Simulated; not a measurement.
The system is TiNi.

```
Ni Ti
1.0
     2.79989    0.00000    0.00000
    -0.00131    4.17109    0.00000
    -0.45186   -0.00906    4.64906
Ni Ti
2 2
Cartesian
  -0.0221 1.0389 0.8278
  2.3688 3.1231 3.8213
  1.4496 3.1238 1.3404
  0.8971 1.0382 3.3086
```

The cell is a database's computed one.

Base run:

```yaml
Program: an electronic-structure code
Functional: LDA
Potentials_or_basis: all-electron LAPW, scalar-relativistic
Cutoff: 271 eV
Density_cutoff: 1084 eV
Basis_error_allowed: 0.002 eV/atom
k_mesh: 10 × 7 × 6
Occupations: fermi-dirac, width 0.05 eV
Spin: collinear spin, ferromagnetic start
Starting_moments: "[1.0, 1.0, 1.0, 1.0] μB"
```

Its results: pressure -12.0 GPa; net moment 0.00 μB per cell; largest force 0.335 eV/Å.

**Question.** The run is repeated on the same cell with these changes: functional from LDA to PBEsol. What comes out?

**Answer.** Pressure -6.5 GPa; net moment 0.00 μB per cell; largest force 0.257 eV/Å.

PBEsol binds less tightly than LDA, so the same cell stands under more pressure.

Not every run made on this cell is shown here.

Wall-clock times with 4 atoms in the input: LDA band structure, 88 s; PBEsol band structure, 96 s. They ran on 4 threads of Arm Neoverse V2. Each time covers all that its run computed. The hosts were shared, and the program was a development build.
